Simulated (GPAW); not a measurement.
# CdSe (Cadmoselite) (P6_3mc) in GPAW: notebook, part 2 of 2

GPAW 26.7.0.

### Step 3. Single point, PBE

run.py

```python
from ase import Atoms
from ase.dft.bandgap import bandgap
from ase.io import write
from ase.units import GPa
from gpaw import GPAW, PW

atoms = Atoms(['Cd', 'Cd', 'Se', 'Se'],
              cell=[[4.3, 0.0, 0.0],
                    [-2.15, 3.7239092363, 0.0],
                    [0.0, 0.0, 7.02]],
              scaled_positions=[[0.6666666667, 0.3333333333, 0.5],
                                [0.3333333333, 0.6666666667, 0.0],
                                [0.6666666667, 0.3333333333, 0.885],
                                [0.3333333333, 0.6666666667, 0.385]],
              pbc=True)

calc = GPAW(mode=PW(600),
            xc='PBE',
            kpts={'size': (5, 5, 3), 'gamma': True},
            occupations={'name': 'fermi-dirac', 'width': 0.05},
            nbands=31,
            convergence={'density': 1e-05, 'energy': 1e-05},
            maxiter=80,
            txt='gpaw.txt')
atoms.calc = calc
energy = atoms.get_potential_energy()
forces = atoms.get_forces()
stress = atoms.get_stress()
calc.write('gs.gpw')
write('result.traj', atoms)
print(f'Energy: {energy:.6f} eV')
print('Forces (eV/A):')
print(forces.round(4))
print('Stress (GPa):', (stress / GPa).round(3))
print('Fermi level:', round(calc.get_fermi_level(), 4), 'eV')
print(f'Gap: {bandgap(calc)[0]:.4f} eV, direct: {bandgap(calc, direct=True)[0]:.4f} eV')
```

Potentials or basis: GPAW PAW data sets (gpaw-data 1.2.1), pw.

Run with:

```console
$ OMP_NUM_THREADS=1 python run.py
```

gpaw.txt:

```text
__  _  _
 | _ |_)|_||  |
 |__||  | ||/\| - 26.7.0

Input parameters:
  mode=PW(ecut=600.0),
  convergence={'density': 1e-05, 'energy': 1e-05},
  kpts=MonkhorstPack(size=(5, 5, 3), gamma=True),
  maxiter=80,
  nbands=31,
  occupations=Occupations(name='fermi-dirac', width=0.05),
  xc=XC(name='PBE')

Diagonalizing LCAO Hamiltonian
Converting LCAO to pw mode

            Se

        Se  Cd

        Cd

Atoms  # Å, Bohr magnetons
|   | symbol |         x |        y |        z |    initial magnetic moments |
|---|--------|-----------|----------|----------|-----------------------------|
| 0 |     Cd |  2.150000 | 1.241303 | 3.510000 | ( 0.0000,  0.0000,  0.0000) |
| 1 |     Cd | -0.000000 | 2.482606 | 0.000000 | ( 0.0000,  0.0000,  0.0000) |
| 2 |     Se |  2.150000 | 1.241303 | 6.212700 | ( 0.0000,  0.0000,  0.0000) |
| 3 |     Se | -0.000000 | 2.482606 | 2.702700 | ( 0.0000,  0.0000,  0.0000) |

Unit cell  # Å
| periodic |         x |        y |        z |  lengths |     angles |
|----------|-----------|----------|----------|----------|------------|
|      yes |  4.300000 | 0.000000 | 0.000000 | 4.300000 |  90.000000 |
|      yes | -2.150000 | 3.723909 | 0.000000 | 4.300000 |  90.000000 |
|      yes |  0.000000 | 0.000000 | 7.020000 | 7.020000 | 120.000000 |

Number of symmetries: 6
Symmetry operations  # r_c * U_cc + t_c -> r_c
|   | kind |            matrix            |
|---|------|------------------------------|
| 0 |  σ   |  1, 1, 0,  0,-1, 0,  0, 0, 1 |
| 1 |  E   |  1, 0, 0,  0, 1, 0,  0, 0, 1 |
| 2 |  C3  |  0, 1, 0, -1,-1, 0,  0, 0, 1 |
| 3 |  σ   |  0,-1, 0, -1, 0, 0,  0, 0, 1 |
| 4 |  σ   | -1, 0, 0,  1, 1, 0,  0, 0, 1 |
| 5 |  C3  | -1,-1, 0,  1, 0, 0,  0, 0, 1 |

BZ-sampling:
  Number of BZ points: 75
  Number of IBZ points: 12

  Monkhorst-Pack size: [5, 5, 3]
  Monkhorst-Pack shift: [0, 0, 0]

K-points  # in reciprocal-cell coordinates
|     |                                coordinates |     weight |
|-----|--------------------------------------------|------------|
|   0 | (  0.00000000,   0.00000000,   0.00000000) | 0.01333333 |
|   1 | (  0.00000000,   0.00000000,   0.33333333) | 0.02666667 |
|   2 | (  0.20000000,   0.00000000,  -0.33333333) | 0.08000000 |
|   3 | (  0.20000000,   0.00000000,   0.00000000) | 0.08000000 |
|   4 | (  0.20000000,   0.00000000,   0.33333333) | 0.08000000 |
|   5 | (  0.40000000,  -0.20000000,   0.00000000) | 0.08000000 |
|   6 | (  0.40000000,  -0.20000000,   0.33333333) | 0.16000000 |
|   7 | (  0.40000000,   0.00000000,  -0.33333333) | 0.08000000 |
|   8 | (  0.40000000,   0.00000000,   0.00000000) | 0.08000000 |
|   9 | (  0.40000000,   0.00000000,   0.33333333) | 0.08000000 |
| ... |                                            |            |
|  11 | (  0.40000000,   0.40000000,   0.33333333) | 0.16000000 |

Plane wave coefficients: 3791
Cutoff: 600.0 eV

Spin-components: 1 (collinear spins)
Bands:           31
Projectors:      22
Spin-degeneracy: 2
[... 63 lines left out ...]

    Using partial waves for Se as LCAO basis

Reference energy: -436553.300934  # eV

eigensolver:
  PPCG
  Converge bands: occupied
  niter=2

density mixing:
  MSR1-Mixer
  Pratt-step length: 0.05
  Maximum mixing coefficient: 0.75
  Old densities: 10
  SVD Regularization: 0.005
  Good broyden scale: 1.0
  Trust region scale: 1.0
  Backstep threshold: 4.0
  History deletion threshold: 6.0
  Fourier metric: weight=20.0, sigma=0.015

occupation numbers:
  Fermi-Dirac:
    width: 0.0500  # eV

poisson solver:
  ecut: 4800.0  # eV

xc functional:
  name: PBE with 2 nearest neighbor stencil

convergence criteria:
- Maximum integral of absolute [dens]ity change: 1e-05 electrons / valence electron
- Maximum [total energy] change in last 3 cyles: 1e-05 eV / valence electron
- Maximum integral of absolute [eigenst]ate change: 4e-08 eV^2 / valence electron
maximum number of iterations: 80

SCF iterations
|iter     | |      energy | eigst |  dens |
|---------|-|-------------|-------|-------|
|iter:   1| |  -12.005141 | -0.56 |       |
|iter:   2| |  -11.852366 | -2.50 | -1.17 |
|iter:   3| |  -11.301980 | -1.50 | -1.22 |
|iter:   4| |  -11.299761 | -3.29 | -1.79 |
|iter:   5| |  -11.299171 | -3.75 | -2.24 |
|iter:   6| |  -11.299243 | -5.16 | -2.93 |
|iter:   7| |  -11.299251c| -6.34 | -3.52 |
|iter:   8| |  -11.299250c| -7.07 | -4.08 |
|iter:   9| |  -11.299250c| -7.86c| -4.82 |
|iter:  10| |  -11.299250c| -8.15c| -5.27c|

Converged in 10 steps
Energy contributions relative to reference atoms: (reference = -436553.300934)

Energy contributions:
  Kinetic:          41.289808
  Coulomb:         -37.130480
  Zero:              0.100162
  External:          0.000000
  Xc:              -15.558722
  Entropy:          -0.000036
  Spinorbit:         0.000000
  ----------------------------
  Free energy:     -11.299268
  Extrapolated:    -11.299250

dipole moment: (0.000005, 0.000010, -18.329081)  # |e|*Ang

Fermi level: 4.008
Eigenvalues  # (at kpt = [0.000, 0.000, 0.000])
| band index |      eig [eV] | occ [0-2] |
|------------|---------------|-----------|
|          0 |        -8.962 |     2.000 |
|        ... |               |           |
|         10 |        -3.835 |     2.000 |
|         11 |        -3.553 |     2.000 |
|         12 |        -0.617 |     2.000 |
|         13 |         2.911 |     2.000 |
|         14 |         2.911 |     2.000 |
|         15 |         3.621 |     1.999 |
[... 8 lines left out ...]
|         24 |        10.606 |     0.000 |
|         25 |        11.335 |     0.000 |
|        ... |               |           |
|         30 |        14.640 |     0.000 |

Gap: 0.693 eV
Transition (v -> c):
  (s=0, k=0, n=17, [0.00, 0.00, 0.00]) -> (s=0, k=0, n=18, [0.00, 0.00, 0.00])
No difference between direct/indirect transitions

Forces  # eV/Ang
|        x |       y |        z |
|----------|---------|----------|
| -0.00000 | 0.00000 |  0.28459 |  # Cd   0
|  0.00000 | 0.00000 |  0.28493 |  # Cd   1
|  0.00000 | 0.00000 | -0.28481 |  # Se   2
|  0.00000 | 0.00000 | -0.28474 |  # Se   3

Stress tensor  # eV/Ang^3
|         x |         y |         z |
|-----------|-----------|-----------|
| -0.021888 |  0.000000 |  0.000000 |
|  0.000000 | -0.021888 |  0.000000 |
|  0.000000 |  0.000000 | -0.009035 |

# Writing to gs.gpw (mode='')
```

stdout:

```text
Energy: -11.299250 eV
Forces (eV/A):
[[-0.      0.      0.2846]
 [ 0.      0.      0.2849]
 [ 0.      0.     -0.2848]
 [ 0.      0.     -0.2847]]
Stress (GPa): [-3.507 -3.507 -1.448  0.     0.     0.   ]
Fermi level: 4.0078 eV
Gap: 0.6935 eV, direct: 0.6935 eV
```

What came out:

```yaml
Free_energy: -11.2993 eV
Pressure: 2.8 GPa
Largest_force: 0.285 eV/Å
Band_gap_on_the_k_mesh: 0.69 eV, direct
```

Forces on the atoms (eV/Å):
```
Cd   0.000  0.000  0.285
Cd   0.000  0.000  0.285
Se   0.000  0.000 -0.285
Se   0.000  0.000 -0.285
```

Stress tensor (GPa, compression positive):
```
3.51 0.00 0.00
0.00 3.51 0.00
0.00 0.00 1.45
```

### Step 4. Single point, PBE

run.py

```python
from ase.dft.bandgap import bandgap
from ase.io import read, write
from ase.units import GPa
from gpaw import GPAW, PW

atoms = read('POSCAR')

calc = GPAW(mode=PW(400),
            xc='PBE',
            kpts={'size': (5, 5, 3), 'gamma': True},
            occupations={'name': 'fermi-dirac', 'width': 0.05},
            nbands=31,
            convergence={'density': 1e-05, 'energy': 1e-05},
            maxiter=50,
            txt='gpaw.txt')
atoms.calc = calc
energy = atoms.get_potential_energy()
forces = atoms.get_forces()
stress = atoms.get_stress()
calc.write('gs.gpw')
write('result.traj', atoms)
print(f'Energy: {energy:.6f} eV')
print('Forces (eV/A):')
print(forces.round(4))
print('Stress (GPa):', (stress / GPa).round(3))
print('Fermi level:', round(calc.get_fermi_level(), 4), 'eV')
print(f'Gap: {bandgap(calc)[0]:.4f} eV, direct: {bandgap(calc, direct=True)[0]:.4f} eV')
```

POSCAR

```
CdSe
1.0
    4.3000000000      0.0000000000      0.0000000000
   -2.1500000000      3.7239092363      0.0000000000
    0.0000000000      0.0000000000      7.0200000000
Cd Se
2 2
Direct
    0.6666666667      0.3333333333      0.5000000000
    0.3333333333      0.6666666667      0.0000000000
    0.6666666667      0.3333333333      0.8850000000
    0.3333333333      0.6666666667      0.3850000000
```

Run with:

```console
$ OMP_NUM_THREADS=1 python run.py
```

The run converged, but some of its settings lie outside the range that counts as converged, so its numbers aren't taken as properties of the crystal.

Results:

| Item | Value |
| --- | --- |
| Free energy | -11.0744 eV |
| Pressure | 1.2 GPa |
| Largest force | 0.284 eV/Å |
| Band gap on the k mesh | 0.69 eV, direct |

Caveat: the cutoff is short for stress and forces, so pressures can be off by a GPa or more.

### Step 5. Relaxation of cell and atoms, revPBE+D3, target pressure 2 GPa, at which the enthalpy is minimised

run.py

```python
from ase.calculators.mixing import SumCalculator
from ase.filters import FrechetCellFilter
from ase.io import read, write
from ase.optimize import LBFGS
from ase.units import GPa
from dftd3.ase import DFTD3
from gpaw import GPAW, PW

atoms = read('CdSe.cif')

calc = GPAW(mode=PW(600),
            xc='revPBE',
            kpts={'size': (5, 5, 3), 'gamma': True},
            occupations={'name': 'fermi-dirac', 'width': 0.05},
            nbands=31,
            convergence={'density': 1e-05, 'energy': 1e-05},
            maxiter=150,
            txt='gpaw.txt')
atoms.calc = SumCalculator([calc, DFTD3(method='revpbe', damping='d3zero')])
opt = LBFGS(FrechetCellFilter(atoms, scalar_pressure=2 * GPa), trajectory='relax.traj', logfile='-')
done = opt.run(fmax=0.01, steps=40)
calc.write('gs.gpw')
write('result.traj', atoms)
print('Converged:', done)
print('Cell:', atoms.cell.cellpar().round(4))
print('Volume:', round(atoms.get_volume(), 4))
print(atoms.get_scaled_positions().round(5))
```

CdSe.cif

```cif
data_CdSe
_cell_length_a 4.30000000
_cell_length_b 4.30000000
_cell_length_c 7.02000000
_cell_angle_alpha 90.00000000
_cell_angle_beta 90.00000000
_cell_angle_gamma 120.00000000
_space_group_name_H-M_alt 'P1'
_space_group_name_Hall 'P 1'
_space_group_IT_number 1
loop_
_space_group_symop_operation_xyz
'x,y,z'
loop_
_atom_site_label
_atom_site_type_symbol
_atom_site_symmetry_multiplicity
_atom_site_Wyckoff_symbol
_atom_site_fract_x
_atom_site_fract_y
_atom_site_fract_z
_atom_site_occupancy
Cd1 Cd 1 a 0.6666666667 0.3333333333 0.5000000000 1
Cd2 Cd 1 a 0.3333333333 0.6666666667 0.0000000000 1
Se1 Se 1 a 0.6666666667 0.3333333333 0.8850000000 1
Se2 Se 1 a 0.3333333333 0.6666666667 0.3850000000 1
```

Potentials or basis: the program's PAW data sets (release 1.2.1) made for this functional, pw.

Run with:

```console
$ OMP_NUM_THREADS=1 python run.py
```

It converged, with:

| Property | Result |
| --- | --- |
| Free energy | -11.9599 eV |
| Relaxed volume | 27.06 Å³/atom |
| Relaxed cell | a = 4.260 Å, b = 4.260 Å, c = 6.887 Å, α = 90.00°, β = 90.00°, γ = 120.00° |
| Space group after relaxing (to 0.05 Å) | P6_3mc (No. 186) |
| Energy change on relaxing (the enthalpy is what falls) | +1.5 meV/atom |
| Ionic steps | 7 |
| Pressure after relaxing | 2.0 GPa |
| Largest force after relaxing | 0.003 eV/Å |
| Band gap on the k mesh | 0.89 eV, direct |
| Dispersion energy per atom | -0.491 eV |

Forces on the atoms (eV/Å):
```
Cd   0.000  0.000 -0.003
Cd   0.000  0.000 -0.003
Se   0.000  0.000  0.003
Se   0.000  0.000  0.003
```

Step by step:
| step | energy change (eV) | largest force (eV/Å) | pressure (GPa) | volume (Å³) |
| --- | --- | --- | --- | --- |
| 1 | 0.0000 | 0.2554 | 0.02 | 112.41 |
| 2 | -0.0048 | 0.2239 | 0.18 | 111.99 |
| 3 | 0.0079 | 0.1539 | 1.92 | 108.44 |
| 4 | -0.0034 | 0.0375 | 1.53 | 109.12 |
| 5 | -0.0016 | 0.0384 | 1.62 | 108.95 |
| 6 | 0.0060 | 0.0134 | 2.00 | 108.26 |
| 7 | 0.0061 | 0.0033 | 2.01 | 108.25 |

Final structure:
```
CELL_PARAMETERS angstrom
4.26025 0.00000 0.00000
-2.13013 3.68949 0.00000
0.00000 0.00000 6.88679
ATOMIC_POSITIONS crystal
Cd 0.66667 0.33333 0.50335
Cd 0.33333 0.66667 0.00335
Se 0.66667 0.33333 0.88164
Se 0.33333 0.66667 0.38164
```

Levels at points of the mesh, in eV from the valence-band top:
```csv
k point,band 15,band 16,band 17,band 18,band 19,band 20,band 21,band 22
"(0.00, 0.00, 0.00)",-0.83,-0.02,0.00,0.00,0.89,2.26,5.87,5.87
```

Caveat: the real-space grid changes only in steps as the cell moves. A hybrid or GW would open this gap; revPBE tends to underestimate it.

### Step 6. Relaxation of cell and atoms, RPBE+D3

run.py

```python
from ase.calculators.mixing import SumCalculator
from ase.filters import FrechetCellFilter
from ase.io import read, write
from ase.optimize import BFGS
from dftd3.ase import DFTD3
from gpaw import GPAW, PW

atoms = read('CdSe.xyz')

calc = GPAW(mode=PW(600),
            xc='RPBE',
            kpts={'size': (5, 5, 3), 'gamma': True},
            occupations={'name': 'fermi-dirac', 'width': 0.05},
            nbands=31,
            convergence={'density': 1e-05, 'energy': 1e-05},
            maxiter=150,
            txt='gpaw.txt')
atoms.calc = SumCalculator([calc, DFTD3(method='rpbe', damping='d3zero')])
opt = BFGS(FrechetCellFilter(atoms), trajectory='relax.traj', logfile='-')
done = opt.run(fmax=0.02, steps=100)
calc.write('gs.gpw')
write('result.traj', atoms)
print('Converged:', done)
print('Cell:', atoms.cell.cellpar().round(4))
print('Volume:', round(atoms.get_volume(), 4))
print(atoms.get_scaled_positions().round(5))
```

CdSe.xyz

```xyz
4
Lattice="4.3000000000 0.0000000000 0.0000000000 -2.1500000000 3.7239092363 0.0000000000 0.0000000000 0.0000000000 7.0200000000" Properties=species:S:1:pos:R:3 pbc="T T T"
Cd     2.1500000002      1.2413030786      3.5100000000
Cd    -0.0000000002      2.4826061577      0.0000000000
Se     2.1500000002      1.2413030786      6.2127000000
Se    -0.0000000002      2.4826061577      2.7027000000
```

Potentials or basis: the program's PAW data sets (release 1.2.1) made for this functional, pw.

Run with:

```console
$ OMP_NUM_THREADS=1 python run.py
```

The run converged. Its results:

```yaml
Free_energy: -11.5066 eV
Relaxed_volume: 29.05 Å³/atom
Relaxed_cell: a = 4.362 Å, b = 4.362 Å, c = 7.053 Å, α = 90.00°, β = 90.00°, γ = 120.00°
Space_group_after_relaxing_to_0.05_Å: P6_3mc (No. 186)
Energy_gained_by_relaxing: 9.1 meV/atom
Ionic_steps: 6
Pressure_after_relaxing: 0.0 GPa
Largest_force_after_relaxing: 0.006 eV/Å
Band_gap_on_the_k_mesh: 0.78 eV, direct
Dispersion_energy_per_atom: -0.361 eV
```

Forces on the atoms (eV/Å):
```
Cd   0.000  0.000 -0.005
Cd   0.000  0.000 -0.006
Se   0.000  0.000  0.006
Se   0.000  0.000  0.006
```

Stress tensor (GPa, compression positive):
```
-0.03  0.00  0.00
 0.00 -0.03  0.00
 0.00  0.00  0.04
```

The path:
```csv
step,energy change (eV),largest force (eV/Å),pressure (GPa),volume (Å³)
1,0.0000,0.2595,1.66,112.41
2,-0.0085,0.2215,1.47,112.76
3,-0.0345,0.0364,0.41,115.11
4,-0.0348,0.0378,0.35,115.28
5,-0.0361,0.0209,0.03,116.09
6,-0.0362,0.0062,-0.01,116.20
```

Final structure:
```cif
data_structure
_symmetry_space_group_name_H-M 'P 1'
_symmetry_Int_Tables_number 1
_cell_length_a 4.3617
_cell_length_b 4.3617
_cell_length_c 7.0528
_cell_angle_alpha 90.000
_cell_angle_beta 90.000
_cell_angle_gamma 120.000
_cell_volume 116.20
loop_
_atom_site_label
_atom_site_type_symbol
_atom_site_fract_x
_atom_site_fract_y
_atom_site_fract_z
_atom_site_occupancy
Cd1 Cd 0.66667 0.33333 0.50350 1
Cd2 Cd 0.33333 0.66667 0.00349 1
Se1 Se 0.66667 0.33333 0.88149 1
Se2 Se 0.33333 0.66667 0.38149 1
```

Levels at points of the mesh, in eV from the valence-band top:
```csv
k point,band 16,band 17,band 18,band 19,band 20,band 21
"(0.00, 0.00, 0.00)",-0.01,0.00,0.00,0.78,2.24,5.90
```

Caveat: the real-space grid changes only in steps as the cell moves.

### Step 7. Overview

```tsv
task	level	potentials or basis	cell	eigensolver	maxiter	optimizer	fmax	max steps	other keys	gap on the mesh (eV)	pressure (GPa)	relaxed volume (Å³/atom)	largest force (eV/Å)
relaxation of cell and atoms	BLYP+D3	PAW data sets generated in the run's folder for this functional, pw	relaxed	davidson	150	BFGS	0.02 eV/Å	40	-	0.55	0.0	28.68	0.01
single point	PBE	GPAW PAW data sets (gpaw-data 1.2.1), pw	as given	-	80	-	-	-	several, not listed	0.69	2.8	-	0.28
relaxation of cell and atoms	revPBE+D3	the program's PAW data sets (release 1.2.1) made for this functional, pw	relaxed to 2 GPa	-	150	LBFGS	0.01 eV/Å	40	-	0.89	2.0	-	-
relaxation of cell and atoms	RPBE+D3	the program's PAW data sets (release 1.2.1) made for this functional, pw	relaxed	-	150	BFGS	0.02 eV/Å	100	-	0.78	0.0	29.05	0.01
```

Alike in all rows: no spin polarisation; k mesh 5 × 5 × 3; cutoff (eV) 600; smearing fermi-dirac 0.05 eV.

Caveats: the real-space grid changes only in steps as the cell moves (some runs).

Total energies depend on the potentials used, so only differences within one code and one set of settings carry meaning.
